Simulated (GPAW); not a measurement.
# Ge (Fd-3m) in GPAW: further runs

Aim: see how the results for Ge move with the level of theory and the settings. Levels: BEEF-vdW, revPBE+D4. Tasks: equation of state.

Everything below comes from runs of GPAW 26.7.0. Logs are shortened: lines on timing, memory, paths and dates and some standing lists are left out, and cuts for length are marked. The log counts tension as positive stress, the text compression.

**Experimental background.**

“Sub-monolayer structures of Ag overlayers on Ge(111): experimental observations and first-principles study”, 2019, arxiv:1908.00180 quotes, for a bulk crystal of Ge: bulk modulus 75.8 GPa.

The runs below are set against these values where they give the same quantity.

**1. The crystal as given**

Symmetry: Fd-3m, No. 227, cubic system. Conventional cell: a = 5.658 Å, b = 5.658 Å, c = 5.658 Å, α = 90.00°, β = 90.00°, γ = 90.00°. Ge (site symmetry -43m) is surrounded by 4 Ge at 2.45 Å.

**2. Equation of state, BEEF-vdW**

Input file run.py:

```python
from ase.eos import EquationOfState
from ase.io import Trajectory, read
from ase.units import GPa
from gpaw import GPAW, PW

atoms = read('Ge.cif')

traj = Trajectory('eos.traj', 'w')
volumes, energies = [], []
for x in [0.94, 0.96, 0.98, 1.0, 1.02, 1.04, 1.06]:
    a = atoms.copy()
    a.set_cell(atoms.cell * x**(1 / 3), scale_atoms=True)
    calc = GPAW(mode=PW(600),
                xc={'name': 'BEEF-vdW', 'backend': 'libvdwxc'},
                kpts={'size': (8, 8, 8), 'gamma': True},
                occupations={'name': 'fermi-dirac', 'width': 0.05},
                nbands=11,
                convergence={'density': 1e-05, 'energy': 1e-05},
                maxiter=150,
                txt=f'eos-{x:.2f}.txt')
    a.calc = calc
    energies.append(a.get_potential_energy(force_consistent=True))
    volumes.append(a.get_volume())
    calc.write(f'eos-{x:.2f}.gpw')
    traj.write(a)
    print(f'{x:.2f} {volumes[-1]:10.4f} A^3 {energies[-1]:14.6f} eV', flush=True)

v0, e0, B = EquationOfState(volumes, energies, eos='birchmurnaghan').fit()
print(f'V0 = {v0:.4f} A^3, E0 = {e0:.6f} eV, B0 = {B / GPa:.2f} GPa')
```

Input file Ge.cif:

```cif
data_Ge
_cell_length_a 4.00068289
_cell_length_b 4.00068289
_cell_length_c 4.00068289
_cell_angle_alpha 60.00000000
_cell_angle_beta 60.00000000
_cell_angle_gamma 60.00000000
_space_group_name_H-M_alt 'P1'
_space_group_name_Hall 'P 1'
_space_group_IT_number 1
loop_
_space_group_symop_operation_xyz
'x,y,z'
loop_
_atom_site_label
_atom_site_type_symbol
_atom_site_symmetry_multiplicity
_atom_site_Wyckoff_symbol
_atom_site_fract_x
_atom_site_fract_y
_atom_site_fract_z
_atom_site_occupancy
Ge1 Ge 1 a 0.7500000000 0.7500000000 0.7500000000 1
Ge2 Ge 1 a 0.5000000000 0.5000000000 0.5000000000 1
```

Potentials or basis: GPAW PAW data sets (gpaw-data 1.2.1), pw.

Started as:

```
> OMP_NUM_THREADS=1 python run.py
```

The program printed:

```text
__  _  _
 | _ |_)|_||  |
 |__||  | ||/\| - 26.7.0

Input parameters:
  mode=PW(ecut=600.0),
  convergence={'density': 1e-05, 'energy': 1e-05},
  kpts=MonkhorstPack(size=(8, 8, 8), gamma=True),
  maxiter=150,
  nbands=11,
  occupations=Occupations(name='fermi-dirac', width=0.05),
  xc=XC(name='BEEF-vdW', backend='libvdwxc')

Diagonalizing LCAO Hamiltonian
Converting LCAO to pw mode

             Ge
       Ge

Atoms  # Å, Bohr magnetons
|   | symbol |        x |        y |        z |    initial magnetic moments |
|---|--------|----------|----------|----------|-----------------------------|
| 0 |     Ge | 5.878520 | 3.393965 | 2.399896 | ( 0.0000,  0.0000,  0.0000) |
| 1 |     Ge | 3.919013 | 2.262643 | 1.599931 | ( 0.0000,  0.0000,  0.0000) |

Unit cell  # Å
| periodic |        x |        y |        z |  lengths |    angles |
|----------|----------|----------|----------|----------|-----------|
|      yes | 3.919013 | 0.000000 | 0.000000 | 3.919013 | 60.000000 |
|      yes | 1.959507 | 3.393965 | 0.000000 | 3.919013 | 60.000000 |
|      yes | 1.959507 | 1.131322 | 3.199861 | 3.919013 | 60.000000 |

Number of symmetries: 24
Symmetry operations  # r_c * U_cc + t_c -> r_c
|    | kind |            matrix            |
|----|------|------------------------------|
|  0 |  E   |  1, 0, 0,  0, 1, 0,  0, 0, 1 |
|  1 |  σ   |  1, 0, 0,  0, 0, 1,  0, 1, 0 |
|  2 |  σ   |  1, 0,-1,  0, 1,-1,  0, 0,-1 |
|  3 |  C3  |  1, 0,-1,  0, 0,-1,  0, 1,-1 |
|  4 |  C3  |  1,-1, 0,  0,-1, 1,  0,-1, 0 |
|  5 |  σ   |  1,-1, 0,  0,-1, 0,  0,-1, 1 |
|  6 |  σ   |  0, 1, 0,  1, 0, 0,  0, 0, 1 |
|  7 |  C3  |  0, 1, 0,  0, 0, 1,  1, 0, 0 |
|  8 |  C2  |  0, 1,-1,  1, 0,-1,  0, 0,-1 |
|  9 |  S4  |  0, 1,-1,  0, 0,-1,  1, 0,-1 |
| 10 |  C3  |  0, 0, 1,  1, 0, 0,  0, 1, 0 |
| 11 |  σ   |  0, 0, 1,  0, 1, 0,  1, 0, 0 |
| 12 |  S4  |  0, 0,-1,  1, 0,-1,  0, 1,-1 |
| 13 |  C3  |  0, 0,-1,  0, 1,-1,  1, 0,-1 |
| 14 |  S4  |  0,-1, 1,  1,-1, 0,  0,-1, 0 |
| 15 |  C2  |  0,-1, 1,  0,-1, 0,  1,-1, 0 |
| 16 |  C3  |  0,-1, 0,  1,-1, 0,  0,-1, 1 |
| 17 |  S4  |  0,-1, 0,  0,-1, 1,  1,-1, 0 |
| 18 |  S4  | -1, 1, 0, -1, 0, 1, -1, 0, 0 |
| 19 |  C3  | -1, 1, 0, -1, 0, 0, -1, 0, 1 |
| 20 |  C3  | -1, 0, 1, -1, 1, 0, -1, 0, 0 |
| 21 |  S4  | -1, 0, 1, -1, 0, 0, -1, 1, 0 |
| 22 |  σ   | -1, 0, 0, -1, 1, 0, -1, 0, 1 |
| 23 |  C2  | -1, 0, 0, -1, 0, 1, -1, 1, 0 |

BZ-sampling:
  Number of BZ points: 512
  Number of IBZ points: 29

  Monkhorst-Pack size: [8, 8, 8]
  Monkhorst-Pack shift: [0.0625, 0.0625, 0.0625]

K-points  # in reciprocal-cell coordinates
|     |                                coordinates |     weight |
|-----|--------------------------------------------|------------|
|   0 | (  0.00000000,   0.00000000,   0.00000000) | 0.00195312 |
|   1 | (  0.12500000,   0.12500000,   0.00000000) | 0.01171875 |
|   2 | (  0.12500000,   0.12500000,   0.12500000) | 0.01562500 |
|   3 | (  0.25000000,   0.12500000,   0.12500000) | 0.02343750 |
|   4 | (  0.25000000,   0.25000000,   0.00000000) | 0.01171875 |
|   5 | (  0.25000000,   0.25000000,   0.12500000) | 0.04687500 |
|   6 | (  0.25000000,   0.25000000,   0.25000000) | 0.01562500 |
|   7 | (  0.37500000,   0.25000000,  -0.37500000) | 0.04687500 |
|   8 | (  0.37500000,   0.25000000,   0.12500000) | 0.04687500 |
|   9 | (  0.37500000,   0.25000000,   0.25000000) | 0.04687500 |
| ... |                                            |            |
|  28 | (  0.50000000,   0.50000000,   0.50000000) | 0.00781250 |

Plane wave coefficients: 1433
Cutoff: 600.0 eV

Spin-components: 1 (collinear spins)
Bands:           11
Projectors:      10
Spin-degeneracy: 2
Datatype:        complex128

Parallelization:
  kpt:    1
  domain: 1
  band:   1

Density:
  Valence electrons: 8.0
  Components: 1
  Grid points: [24 24 24]
  Charge: 0.0  # |e|

Potential:
  Grid points: [24 24 24]

species:
  Ge:
    name:    Germanium
    Z:       32.0
    valence: 4
    core:    28
    charge:  0.0  # [|e|]
    compensation charges:
      type: gauss
      rc: 0.32  # [Å]
      lmax: 2
    cutoffs:
      filter: 1.77  # [Å]
      core: 3.42  # [Å]
    projectors
    | kind |    occ | energy [eV] | rcut [Å] |
    |------|--------|-------------|----------|
    |   4s |  2.000 |     -11.726 |    1.005 |
    |   4p |  2.000 |      -3.896 |    1.005 |
    |    s |        |      15.485 |    1.005 |
    |    p |        |      23.315 |    1.005 |
    |    d |        |       0.000 |    1.005 |

    Using partial waves for Ge as LCAO basis

Reference energy: -114195.275705  # eV

eigensolver:
  PPCG
  Converge bands: occupied
  niter=2

density mixing:
  MSR1-Mixer
  Pratt-step length: 0.05
  Maximum mixing coefficient: 0.75
  Old densities: 10
  SVD Regularization: 0.005
  Good broyden scale: 1.0
  Trust region scale: 1.0
  Backstep threshold: 4.0
  History deletion threshold: 6.0
  Fourier metric: weight=20.0, sigma=0.015

occupation numbers:
  Fermi-Dirac:
    width: 0.0500  # eV

poisson solver:
  ecut: 4800.0  # eV

xc functional:
  name: vdW-BEEF with libvdwxc
  Mode: serial
  Semilocal: BEEVDW with 2 nearest neighbor stencil
  Corresponding non-local functional: vdW-DF2
  Local blocksize: 48 x 48 x 48
  PAW datasets: PBE

convergence criteria:
- Maximum integral of absolute [dens]ity change: 1e-05 electrons / valence electron
- Maximum [total energy] change in last 3 cyles: 1e-05 eV / valence electron
- Maximum integral of absolute [eigenst]ate change: 4e-08 eV^2 / valence electron
maximum number of iterations: 150

SCF iterations
|iter     | |      energy | eigst |  dens |
|---------|-|-------------|-------|-------|
|iter:   1| | -174.657438 | -0.41 |       |
|iter:   2| | -174.653783 | -2.67 | -0.89 |
|iter:   3| | -174.632563 | -2.38 | -0.92 |
|iter:   4| | -174.634943 | -3.52 | -1.49 |
|iter:   5| | -174.635128 | -4.88 | -2.39 |
|iter:   6| | -174.635139 | -6.69 | -3.11 |
|iter:   7| | -174.635141c| -7.42c| -3.64 |
|iter:   8| | -174.635141c| -7.85c| -4.82 |
|iter:   9| | -174.635141c| -8.36c| -5.46c|

Converged in 9 steps
Energy contributions relative to reference atoms: (reference = -114195.275705)

Energy contributions:
  Kinetic:          40.317570
  Coulomb:         -35.602536
  Zero:              0.040396
  External:          0.000000
  Xc:             -179.390528
  Entropy:          -0.000084
  Spinorbit:         0.000000
  ----------------------------
  Free energy:    -174.635183
  Extrapolated:   -174.635141

dipole moment: (5.245049, 3.028230, 2.141282)  # |e|*Ang

Fermi level: 6.724
Eigenvalues  # (at kpt = [0.000, 0.000, 0.000])
| band index |      eig [eV] | occ [0-2] |
|------------|---------------|-----------|
|          0 |        -6.694 |     2.000 |
|          1 |         6.503 |     1.976 |
|          2 |         6.503 |     1.976 |
|          3 |         6.503 |     1.976 |
|          4 |         7.184 |     0.000 |
|          5 |         9.132 |     0.000 |
|          6 |         9.132 |     0.000 |
|          7 |         9.132 |     0.000 |
|          8 |        13.353 |     0.000 |
|          9 |        16.022 |     0.000 |
|         10 |        16.024 |     0.000 |

Gap: 0.467 eV
Transition (v -> c):
  (s=0, k=0, n=3, [0.00, 0.00, 0.00]) -> (s=0, k=28, n=4, [0.50, 0.50, 0.50])
Direct/indirect transitions are different
Direct gap: 0.681 eV
Transition at: (s=0, k=0, n=3, [0.00, 0.00, 0.00])
# Writing to eos-0.94.gpw (mode='')
```

eos-0.96.txt:

```text
SCF iterations
|iter     | |      energy | eigst |  dens |
|---------|-|-------------|-------|-------|
|iter:   1| | -174.704891 | -0.41 |       |
|iter:   2| | -174.702373 | -2.67 | -0.90 |
|iter:   3| | -174.685430 | -2.39 | -0.92 |
|iter:   4| | -174.687746 | -3.52 | -1.49 |
[... 32 lines left out ...]
|          5 |         8.888 |     0.000 |
|          6 |         8.888 |     0.000 |
|          7 |         8.888 |     0.000 |
|          8 |        13.053 |     0.000 |
|          9 |        15.739 |     0.000 |
|         10 |        15.740 |     0.000 |

Gap: 0.394 eV
Transition (v -> c):
  (s=0, k=0, n=3, [0.00, 0.00, 0.00]) -> (s=0, k=28, n=4, [0.50, 0.50, 0.50])
Direct/indirect transitions are different
Direct gap: 0.473 eV
Transition at: (s=0, k=0, n=3, [0.00, 0.00, 0.00])
# Writing to eos-0.96.gpw (mode='')
```

It took 80 s on 1 thread of AMD EPYC 7R43 (Zen 3), shared host; peak memory 0.31 GiB.

Results:

```yaml
Equilibrium_volume: "24.36 Å³/atom (rough: see the caveat)"
Bulk_modulus: 52 GPa (rough)
```

Energy against volume, from the lowest point:
```tsv
volume (Å³/atom)	energy (meV/atom)
21.281	85.46
21.733	59.04
22.186	38.30
22.639	22.60
23.092	11.28
23.545	3.94
23.997	0.00
```

Caveat: the minimum lies near or beyond the end of the volumes run; the PAW data sets were made with another functional, which shifts forces and pressure a little.

**3. Equation of state, revPBE+D4**

Input file run.py:

```python
from ase.calculators.mixing import SumCalculator
from ase.eos import EquationOfState
from ase.io import Trajectory, read
from ase.units import GPa
from dftd4.ase import DFTD4
from gpaw import GPAW, PW

atoms = read('Ge.xyz')

traj = Trajectory('eos.traj', 'w')
volumes, energies = [], []
for x in [0.94, 0.96, 0.98, 1.0, 1.02, 1.04, 1.06]:
    a = atoms.copy()
    a.set_cell(atoms.cell * x**(1 / 3), scale_atoms=True)
    calc = GPAW(mode=PW(600),
                xc='revPBE',
                kpts={'size': (8, 8, 8), 'gamma': True},
                occupations={'name': 'fermi-dirac', 'width': 0.05},
                nbands=11,
                convergence={'density': 1e-05, 'energy': 1e-05},
                maxiter=150,
                txt=f'eos-{x:.2f}.txt')
    a.calc = SumCalculator([calc, DFTD4(method='revpbe')])
    energies.append(a.get_potential_energy())
    volumes.append(a.get_volume())
    p = -a.get_stress()[:3].mean() / GPa
    calc.write(f'eos-{x:.2f}.gpw')
    traj.write(a)
    print(f'{x:.2f} {volumes[-1]:10.4f} A^3 {energies[-1]:14.6f} eV {p:9.3f} GPa', flush=True)

v0, e0, B = EquationOfState(volumes, energies, eos='birchmurnaghan').fit()
print(f'V0 = {v0:.4f} A^3, E0 = {e0:.6f} eV, B0 = {B / GPa:.2f} GPa')
```

Input file Ge.xyz:

```xyz
2
Lattice="0.0000000000 2.8289100000 2.8289100000 2.8289100000 0.0000000000 2.8289100000 2.8289100000 2.8289100000 0.0000000000" Properties=species:S:1:pos:R:3 pbc="T T T"
Ge     4.2433650000      4.2433650000      4.2433650000
Ge     2.8289100000      2.8289100000      2.8289100000
```

Potentials or basis: the program's PAW data sets (release 1.2.1) made for this functional, pw.

Started as:

```
> OMP_NUM_THREADS=1 python run.py
```

Wall time 76 s (1 thread of AMD EPYC 7R43 (Zen 3), shared host); peak memory 0.24 GiB.

It converged, with:

| Quantity | Value |
| --- | --- |
| Equilibrium volume | 23.03 Å³/atom |
| Bulk modulus | 66 GPa |
| Pressure derivative of the bulk modulus | 5.7 |

Energy against volume, from the lowest point:
```
volume (Å³/atom)  energy (meV/atom)
          21.281              32.29
          21.733              16.89
          22.186               6.77
          22.639               1.36
          23.092               0.00
          23.545               2.17
          23.997               7.57
```

**4. How close it comes**

Step 3. A measured bulk modulus of Ge is 75.8 GPa (quoted in “Sub-monolayer structures of Ag overlayers on Ge(111): experimental observations and first-principles study”, 2019, arxiv:1908.00180); the calculated 66 GPa misses it by -13.5 %. The fit is for a static lattice scaled at fixed shape and fixed fractional positions. The cell as given is a measured one (22.64 Å³/atom); revPBE+D4 puts the equilibrium volume +1.7 % from it, thermal expansion not counted.
